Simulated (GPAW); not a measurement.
Te2Mo:

```
CELL_PARAMETERS angstrom
3.51820 0.00000 0.00000
-1.75910 3.04685 0.00000
0.00000 0.00000 13.97360
ATOMIC_POSITIONS crystal
Te 0.66667 0.33333 0.37900
Te 0.33333 0.66667 0.87900
Te 0.66667 0.33333 0.12100
Te 0.33333 0.66667 0.62100
Mo 0.66667 0.33333 0.75000
Mo 0.33333 0.66667 0.25000
```

* Program: GPAW 26.7.0
* Task: relaxation of cell and atoms
* Functional: SOGGA
* Potentials or basis: PAW data sets generated in the run's folder for this functional
* Cutoff: 600 eV
* Basis: pw
* k mesh: 5 × 5 × 2
* Occupations: fermi-dirac, width 0.05 eV
* Spin: no spin polarisation

At the start: pressure -1.9 GPa; volume 24.96 Å³/atom.

How do energy, volume and symmetry change on relaxing?

Over 6 steps the energy falls by 2.9 meV/atom and the volume is 24.44 Å³/atom (-2.1 %); space group P6_3/mmc (No. 194, to 0.05 Å).

The path:
```csv
step,energy change (eV),largest force (eV/Å),pressure (GPa),volume (Å³)
1,0.0000,0.1700,-1.86,149.79
2,-0.0046,0.1099,-1.52,149.48
3,-0.0117,0.0860,-0.36,148.36
4,-0.0124,0.0877,-0.29,148.21
5,-0.0173,0.0304,0.07,146.66
6,-0.0173,0.0103,-0.01,146.65
```

Final structure:
```xyz
6
Lattice="3.4856 0.0000 0.0000 -1.7428 3.0186 0.0000 0.0000 0.0000 13.9381" Properties=species:S:1:pos:R:3 pbc="T T T"
Te    1.7428    1.0062    5.2856
Te    0.0000    2.0124   12.2547
Te    1.7428    1.0062    1.6834
Te    0.0000    2.0124    8.6524
Mo    1.7428    1.0062   10.4536
Mo    0.0000    2.0124    3.4845
```

Caveat: the k mesh is coarse; the real-space grid changes only in steps as the cell moves.

Time and hardware: the SOGGA cell relaxation behind this (6 atoms in its input) took 3.7 min of wall time on one thread of Arm Neoverse V2. The host was shared with other jobs.
